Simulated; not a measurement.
# Ta3Ru (P1): convergence with k mesh

Aim: find how far k mesh must go before the results for Ta3Ru settle, at r2SCAN. This setting moves, with any that are tied to it; all else stays.

Program: an electronic-structure code. These are calculated values, not measurements. Logs are shortened: lines on timing, memory, paths and dates and some standing lists are left out, and cuts for length are marked.

### 1 The cell of the first run

The typed cell holds 4 atoms: a = 4.551 Å, b = 4.551 Å, c = 4.551 Å, α = 60.00°, β = 60.00°, γ = 60.00°.

The cell comes from a database or a generator and needn't be the stable form of this composition.

The cell isn't the ideal one: atoms moved at random, drawn with an rms of 0.05 Å.

### 2 With k mesh 2 × 2 × 2

input.yaml reads:

```yaml
crystal:
  lattice:
    - [0.0, 3.21828661, 3.21828661]
    - [3.21828661, 0.0, 3.21828661]
    - [3.21828661, 3.21828661, 0.0]
  atoms:
    - { symbol: Ta, position: [0.507758, 0.492359, 0.505313] }
    - { symbol: Ta, position: [0.75568, 0.746158, 0.744596] }
    - { symbol: Ta, position: [0.246021, 0.236677, 0.259432] }
    - { symbol: Ru, position: [-0.009803, 0.010222, -0.002992] }
hamiltonian:
  xc: r2scan
  pseudopotentials: { kind: paw }
kpoints:
  mp_grid: { grid: [2, 2, 2] }
scf:
  occupations: { method: methfessel_paxton, width: 0.05 }
output:
  forces: true
  stress: true
  eigenvalues: true
```

Potentials or basis: built-in PAW.

Command:

```
dft run input.yaml --threads 2 --pin off --max-ram 5632MiB --backend cpu --events-out ev --progress --plain --runs-dir out
```

Log:

```text
Warning: RAYON_NUM_THREADS=2 ignored (pool sized by the plan → 2); use --threads N
Engine: dft, x86_64-unknown-linux-gnu
Pseudopotentials: kind: paw
Pseudopotential: Ta, paw, valence charge 13, recommended cutoff 500 eV (meta_gga), Ta.paw
Pseudopotential: Ru, paw, valence charge 16, recommended cutoff 500 eV (meta_gga), Ru.paw
Functional definition: r2SCAN
  parameter k0 = 0.174
  parameter k1 = 0.065
  parameter a1 = 4.9479
  exchange = r2scan_x(k0 = k0, k1 = k1, a1 = a1)
  correlation = r2scan_c
Crystal: 4 atoms, lattice volume = 66.666 Å³
Basis set: ecut = 500 eV, 1687 PW (Γ), exchange–correlation on 144×144×144 points (64 copies of the dense FFT grid, shifted against one another)
Bands: 33, of which v1, the nominal top of the filled ones, is band 28 counted from 1 (27 counted from 0)
Symmetry: 1 space group operations
Space group: P1 (ITA 1), of the structure as read, at distance tolerance 4.1e-5 Å
k-points: 8
Non-local potential: Ta, projectors of the file, l = 0: 3, l = 1: 2, l = 2: 2, l = 3: 1
Non-local potential: Ru, projectors of the file, l = 0: 3, l = 1: 2, l = 2: 2, l = 3: 1
PAW form: soft (Blöchl's): semilocal exchange-correlation on the pseudo side does not see the compensation charge
PAW frozen core: Ta, regenerated for the run's functional (the file was generated under x = pbe(κ = 0.804, μ = 0.2195149727645171), c = pbe(β = 0.06672455060314922))
PAW frozen core: Ru, regenerated for the run's functional (the file was generated under x = pbe(κ = 0.804, μ = 0.2195149727645171), c = pbe(β = 0.06672455060314922))
PAW one-centre angular grid: Ta, 590 points (default); XC on 160 Gauss nodes
PAW one-centre angular grid: Ru, 590 points (default); XC on 160 Gauss nodes
Initial density: superposition of atomic densities (neutral atoms: chi_scale 0, normalization atom), corrected by the library's trained network
Initial wavefunctions: pseudopotential atomic-orbital guess
Functional: x = r2scan, c = r2scan; τ floored in thin density (d = 2e-4 eV/Å³)
SCF iter   1: F=—  HF=-35725.334658 eV  |F-HF|=—  |Δ(HF+E_count)|=         —  Δρ=2.34e-2  dr2=4.22e-1  dr2_τ=9.34e-2  ethr=1.77e-3  ⟨swp⟩=5.6  Hψ=943  notcnv=0
preconditioner: auto → Kerker (q_TF=auto, 2.642 Å⁻¹)  [metal: Δε(μ)=0.012 eV  Ē_g=4.984 eV  σ=0.050 eV  W_gap=0.20  n_scr=14 (ndim 8)  ℏωp=21.8 eV  f_vac=0.000  D(μ)=10.92/eV (n_scr^D=168)]
SCF iter   2: F=—  HF=-35725.334822 eV  |F-HF|=—  |Δ(HF+E_count)|=   1.65e-4  S|Δr|=    0.00e0  Δρ=1.25e-2  dr2=7.17e-2  dr2_τ=1.13e-2  ethr=7.68e-4  ⟨swp⟩=2.0  Hψ=408  notcnv=0  defer=8
SCF iter   3: F=—  HF=-35725.333515 eV  |F-HF|=—  |Δ(HF+E_count)|=   1.31e-3  S|Δr|=    0.00e0  Δρ=5.93e-3  dr2=2.81e-2  dr2_τ=3.69e-3  ethr=1.30e-4  ⟨swp⟩=2.1  Hψ=371  notcnv=0  defer=8
SCF iter   4: F=—  HF=-35725.331161 eV  |F-HF|=—  |Δ(HF+E_count)|=   2.35e-3  S|Δr|=    0.00e0  Δρ=1.58e-3  dr2=1.48e-3  dr2_τ=3.13e-4  ethr=5.11e-5  ⟨swp⟩=2.0  Hψ=322  notcnv=0  defer=8
SCF iter   5: F=—  HF=-35725.331229 eV  |F-HF|=—  |Δ(HF+E_count)|=   6.82e-5  S|Δr|=    0.00e0  Δρ=5.17e-4  dr2=1.28e-4  dr2_τ=1.40e-5  ethr=2.69e-6  ⟨swp⟩=2.0  Hψ=477  notcnv=0  defer=8
SCF iter   6: F=—  HF=-35725.331248 eV  |F-HF|=—  |Δ(HF+E_count)|=   1.95e-5  S|Δr|=    0.00e0  Δρ=1.01e-4  dr2=7.92e-6  dr2_τ=8.67e-7  ethr=2.32e-7  ⟨swp⟩=2.0  Hψ=346  notcnv=0  defer=8
SCF iter   7: F=—  HF=-35725.331265 eV  |F-HF|=—  |Δ(HF+E_count)|=   1.63e-5  S|Δr|=    0.00e0  Δρ=2.19e-5  dr2=3.38e-7  dr2_τ=1.91e-8  ethr=1.44e-8  ⟨swp⟩=2.2  Hψ=353  notcnv=0  defer=8
SCF iter   8: F=-35725.331265 eV  HF=-35725.331265 eV  |F-HF|=8.45e-9  |Δ(HF+E_count)|=   4.48e-8  S|Δr|=    0.00e0  Δρ=3.94e-6  dr2=1.36e-8  dr2_τ=1.13e-9  ethr=1.82e-10  ⟨swp⟩=9.5  Hψ=1132  notcnv=0
SCF 1 converged in 8 iterations: F = -35725.331265 eV  dr2 = 1.36e-8
SCF converged after 8 iterations
Stability not checked: this state was not tested for a lower state beside it, because cold or Methfessel-Paxton smearing, or corrected tetrahedra, fill the levels in a way that the test cannot read (fill_not_monotonic; see scf.lower_state_search)
Free energy (F): -35725.331265 eV
Harris-Foulkes:  -35725.331265 eV  (|F-HF|=8.45e-9)
Internal energy: -35725.327183 eV  (E = F + TS)
E sigma→0 (E₀):  -35725.330244 eV
Entropy (-TS):   -0.004081 eV (-1.020 meV/atom)
Fermi energy:    20.385092 eV
Step filling:    the computed levels leave a gap of 0.0147 eV = 0.3 smearing widths at the electron count; against every level under it full and every level over it empty, smearing changes F+E_penalty+E_count by -1.990 meV and its σ→0 estimate by -0.970 meV
--- Per-component energies (eV) ---
  E_band       = -419.460857
  E_kinetic    = 1616.531365
  E_local      = -3048.699221  (includes V_loc(G=0)·N_el)
  E_nonlocal   = 391.571881
  E_hartree    = 1047.361065
  E_xc         = -798.080830
  E_vxc        = -934.791227  (∫ρ·V_xc dr)
  E_paw        = -28749.192170  (= ΣΔE_a)
  E_vpaw       = -591.860615  (= ΣTr[D̂ρ^β])
  E_aug_tail   = 0.000336  (compensation charges beyond the density's cutoff)
  E_vtau       = 53.060203  (kinetic-family band-sum trace: ∫τ·v_τ [+ j·A + Jᵃ·Aᵃ] dr)
  E_ewald      = -6182.239813
  E_core_change = -2.579796  (= ΣΔE_core)
  E_smearing   = -0.004081  (= −TS)
  E_closure    = 0.000000  (closes the sum)
  Σ components = -35725.331265   (vs F -35725.331265, Δ=0.00e0)
--- Forces (eV/Å), atoms counted from 1 ---
  atom   1  Ta    -0.00579131    -0.84209663    -0.32363705
  atom   2  Ta     0.33549901     0.30797024    -0.43502176
  atom   3  Ta    -0.01810192    -0.06579686     0.84609906
  atom   4  Ru    -0.31162978     0.59993546    -0.08746258
  max |Σ_I F_I| component: 2.40e-5 eV/Å
--- Stress (GPa, compression-positive) ---
       -9.531051       0.315698      -0.125759
        0.315697      -8.034919      -0.126055
       -0.125760      -0.126055      -9.988084
  P = ⅓ Tr σ = -9.1847 GPa (-91.847 kbar)
--- Band table (eV; the first three rows and the last of 8) ---
  k-point 0: bands = ["-54.9099", "-49.3202", "-49.2753", "-47.9746", "-24.1605", "-24.1453", "-24.1073", "-15.3386", "-15.3364", "-15.3301", "-15.2266", "-15.2031", "-15.1835", "-13.9445", "-13.9158", "-13.8856", "11.4393", "15.0554", "15.0662", "17.0399", "17.0437", "17.0524", "18.0715", "18.0830", "18.1079", "19.9412", "20.0146", "20.0599", "21.1221", "21.1355", "25.2421", "25.2638", "25.3152"]
  k-point 1: bands = ["-54.9093", "-49.2998", "-49.2914", "-47.9813", "-24.1595", "-24.1468", "-24.1092", "-15.3865", "-15.3522", "-15.3057", "-15.2251", "-15.2086", "-15.2052", "-13.9565", "-13.8778", "-13.8463", "14.8256", "15.0647", "16.7488", "16.7865", "16.8116", "16.9604", "16.9930", "17.7087", "17.7408", "18.3726", "18.7367", "18.7932", "21.8551", "21.8719", "22.7269", "22.8941", "23.2732"]
  k-point 2: bands = ["-54.9094", "-49.2959", "-49.2943", "-47.9823", "-24.1618", "-24.1464", "-24.1079", "-15.4081", "-15.3559", "-15.3253", "-15.2149", "-15.1980", "-15.1718", "-13.9281", "-13.8981", "-13.8617", "14.8718", "15.0118", "16.7246", "16.7442", "16.9551", "17.0467", "17.0937", "17.7101", "17.8103", "18.2023", "18.5397", "18.6223", "21.7761", "21.7937", "22.6633", "22.9007", "23.2524"]
  k-point 7: bands = ["-54.9093", "-49.2978", "-49.2930", "-47.9818", "-24.1628", "-24.1440", "-24.1090", "-15.4048", "-15.3503", "-15.3082", "-15.2279", "-15.1991", "-15.1886", "-13.9445", "-13.8953", "-13.8443", "14.8630", "15.0246", "16.7238", "16.7633", "16.8718", "17.0089", "17.0532", "17.7150", "17.7641", "18.3000", "18.6287", "18.7288", "21.8187", "21.8491", "22.6459", "22.9309", "23.2773"]
```

Wall time 2.7 s (2 threads of Intel Xeon Platinum 8488C (Sapphire Rapids), shared host); peak memory 0.56 GiB.

Results:

```
Free energy            : -35725.3313 eV
Pressure               : -9.2 GPa
Largest force          : 0.902 eV/Å
Band gap on the k mesh : none (metal or under the smearing width)
```

### 3 With k mesh 3 × 3 × 3

Changes to input.yaml since step 2:

```diff
@@ -14,3 +14,3 @@
 kpoints:
-  mp_grid: { grid: [2, 2, 2] }
+  mp_grid: { grid: [3, 3, 3] }
 scf:
```

Potentials or basis: built-in PAW.

Command:

```
dft run input.yaml --threads 2 --pin off --max-ram 5632MiB --backend cpu --events-out ev --progress --plain --runs-dir out
```

Run time: 4.4 s. Hardware: 2 threads of Intel Xeon Platinum 8488C (Sapphire Rapids), shared host; peak memory 0.54 GiB.

What came out:

```
Free energy            : -35724.5005 eV
Pressure               : -1.6 GPa
Largest force          : 0.898 eV/Å
Band gap on the k mesh : none (metal or under the smearing width)
```

### 4 With k mesh 4 × 4 × 4

Changes to input.yaml since step 3:

```diff
@@ -14,3 +14,3 @@
 kpoints:
-  mp_grid: { grid: [3, 3, 3] }
+  mp_grid: { grid: [4, 4, 4] }
 scf:
```

Command:

```
dft run input.yaml --threads 2 --pin off --max-ram 5632MiB --backend cpu --events-out ev --progress --plain --runs-dir out
```

Wall time 6.1 s (2 threads of Intel Xeon Platinum 8488C (Sapphire Rapids), shared host); peak memory 0.56 GiB.

Results:

```yaml
Free_energy: -35724.5415 eV
Pressure: 0.2 GPa
Largest_force: 0.901 eV/Å
Band_gap_on_the_k_mesh: none (metal or under the smearing width)
```

### 5 With k mesh 5 × 5 × 5

Changes to input.yaml since step 4:

```diff
@@ -14,3 +14,3 @@
 kpoints:
-  mp_grid: { grid: [4, 4, 4] }
+  mp_grid: { grid: [5, 5, 5] }
 scf:
```

Command:

```
dft run input.yaml --threads 2 --pin off --max-ram 5632MiB --backend cpu --events-out ev --progress --plain --runs-dir out
```

Wall time 10 s (2 threads of Intel Xeon Platinum 8488C (Sapphire Rapids), shared host); peak memory 0.6 GiB.

Results:

```
Free energy            : -35724.5224 eV
Pressure               : -0.1 GPa
Largest force          : 0.828 eV/Å
Band gap on the k mesh : none (metal or under the smearing width)
```

### 6 With k mesh 7 × 7 × 7

Changes to input.yaml since step 5:

```diff
@@ -14,3 +14,3 @@
 kpoints:
-  mp_grid: { grid: [5, 5, 5] }
+  mp_grid: { grid: [7, 7, 7] }
 scf:
```

Potentials or basis: built-in PAW.

Command:

```
dft run input.yaml --threads 2 --pin off --max-ram 5632MiB --backend cpu --events-out ev --progress --plain --runs-dir out
```

It took 25 s on 2 threads of Intel Xeon Platinum 8488C (Sapphire Rapids), shared host; peak memory 0.76 GiB.

The run converged. Its results:

```yaml
Free_energy: -35724.5627 eV
Pressure: -0.6 GPa
Largest_force: 0.802 eV/Å
Band_gap_on_the_k_mesh: none (metal or under the smearing width)
```

### 7 With k mesh 8 × 8 × 8

Changes to input.yaml since step 6:

```diff
@@ -14,3 +14,3 @@
 kpoints:
-  mp_grid: { grid: [7, 7, 7] }
+  mp_grid: { grid: [8, 8, 8] }
 scf:
```

Command:

```
dft run input.yaml --threads 2 --pin off --max-ram 5632MiB --backend cpu --events-out ev --progress --plain --runs-dir out
```

Run time: 38 s. Hardware: 2 threads of Intel Xeon Platinum 8488C (Sapphire Rapids), shared host; peak memory 0.89 GiB.

The run converged. Its results:

| Quantity | Value |
| --- | --- |
| Free energy | -35724.5556 eV |
| Pressure | -0.4 GPa |
| Largest force | 0.807 eV/Å |
| Band gap on the k mesh | none (metal or under the smearing width) |

### 8 With k mesh 10 × 10 × 10

Changes to input.yaml since step 7:

```diff
@@ -14,3 +14,3 @@
 kpoints:
-  mp_grid: { grid: [8, 8, 8] }
+  mp_grid: { grid: [10, 10, 10] }
 scf:
```

Command:

```
dft run input.yaml --threads 2 --pin off --max-ram 5632MiB --backend cpu --events-out ev --progress --plain --runs-dir out
```

Run time: 64 s. Hardware: 2 threads of Intel Xeon Platinum 8488C (Sapphire Rapids), shared host; peak memory 1.3 GiB.

The run converged. Its results:

```yaml
Free_energy: -35724.5435 eV
Pressure: -0.4 GPa
Largest_force: 0.822 eV/Å
Band_gap_on_the_k_mesh: none (metal or under the smearing width)
```

### 9 With k mesh 12 × 12 × 12

Changes to input.yaml since step 8:

```diff
@@ -14,3 +14,3 @@
 kpoints:
-  mp_grid: { grid: [10, 10, 10] }
+  mp_grid: { grid: [12, 12, 12] }
 scf:
```

Potentials or basis: built-in PAW.

Command:

```
dft run input.yaml --threads 2 --pin off --max-ram 5632MiB --backend cpu --events-out ev --progress --plain --runs-dir out
```

Wall time 1.8 min (2 threads of Intel Xeon Platinum 8488C (Sapphire Rapids), shared host); peak memory 1.9 GiB.

Results (log left out):

- Free energy: -35724.5521 eV
- Pressure: -0.4 GPa
- Largest force: 0.820 eV/Å
- Band gap on the k mesh: none (metal or under the smearing width)

### 10 Result

| k mesh | energy less the tightest run, at zero smearing (meV/atom) | pressure (GPa) | largest force (eV/Å) | SCF cycles | CPU time (s) | peak memory (GiB) |
| --- | --- | --- | --- | --- | --- | --- |
| 2 × 2 × 2 | -194.53 | -9.18 | 0.902 | 8 | 5.2 | 0.56 |
| 3 × 3 × 3 | 12.91 | -1.63 | 0.898 | 10 | 8.6 | 0.54 |
| 4 × 4 × 4 | 2.68 | 0.24 | 0.901 | 7 | 12 | 0.56 |
| 5 × 5 × 5 | 7.44 | -0.08 | 0.828 | 8 | 20 | 0.6 |
| 7 × 7 × 7 | -2.63 | -0.58 | 0.802 | 7 | 47 | 0.76 |
| 8 × 8 × 8 | -0.85 | -0.43 | 0.807 | 7 | 75 | 0.89 |
| 10 × 10 × 10 | 2.20 | -0.37 | 0.822 | 7 | 130 | 1.3 |
| 12 × 12 × 12 | 0.00 | -0.39 | 0.820 | 7 | 210 | 1.9 |

Against the tightest run, the pressure stays within 0.1 GPa from 8 × 8 × 8 on; the largest force stays within 0.005 eV/Å from 10 × 10 × 10 on. Not settled before the last step: the energy (to 1 meV/atom). Meshes of other sizes hit other points, so gaps and Fermi surfaces needn't settle smoothly. The tightest run that finished is the yardstick and may itself not be fully converged.

Caveats: the PAW data sets come from PBE, with cores solved anew for the run's functional, which leaves a small shift of forces and pressure.
